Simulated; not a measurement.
# Bi2Te2Se: from a migration barrier to a jump rate

The calculation used DFT PBE, scalar-relativistic, plane waves, PAW. Settings: plane waves to 420 eV, k-mesh 3×3×4 (Γ-centred), Gaussian smearing 0.05 eV. Spin–orbit coupling is left out, which can shift energies with elements as heavy as these. No spin polarisation.

In a supercell of 20 sites an atom of Te jumps into a neighbouring Te vacancy, a = 4.24 Å from site to site in the perfect crystal, in a neutral cell. The half-way point, relaxed in its symmetry, lies 1.824 eV above the relaxed vacancy. Take it as the barrier; the order of the saddle wasn't checked, and the cell is small.

Question: With an assumed attempt frequency of 10¹³ s⁻¹, how often does the jump happen, and how fast does the vacancy diffuse?

Answer: Transition-state theory gives Γ = ν exp(−E/k_BT), and one such jump direction contributes Γa²/6 to the vacancy's diffusion coefficient averaged over directions:

```
T (K) E/k_BT       Γ (1/s)  Γa²/6 (cm²/s)
  300    70.5  2.3 × 10^-18   6.9 × 10^-34
  600    35.3   4.8 × 10^-3   1.4 × 10^-18
 1000    21.2    6.4 × 10^3   1.9 × 10^-12
 1500    14.1    7.5 × 10^6    2.2 × 10^-9
```

The rate reaches one jump a second at T = E/(k_B ln 10¹³) = 707 K. The number of equivalent jumps multiplies D if they link up through the crystal; a hop between two sites alone gives no long-range diffusion, which then waits on a higher barrier. In either case the atoms' own diffusion carries the vacancy concentration and a correlation factor besides. Rows above the melting point are formal, and so are rows where E/k_BT falls under about 3, since the theory needs rare jumps.

Question: How much does an error of 0.1 eV in the barrier matter?

Answer: It multiplies the rate by exp(0.1 eV/k_BT): 48 at 300 K and 3.2 at 1000 K, more than the usual doubt about ν at low temperature.

Cost: 2 runs of about 20 core-minutes in all, on AMD EPYC 9R05 (Zen 5) (shared hosts).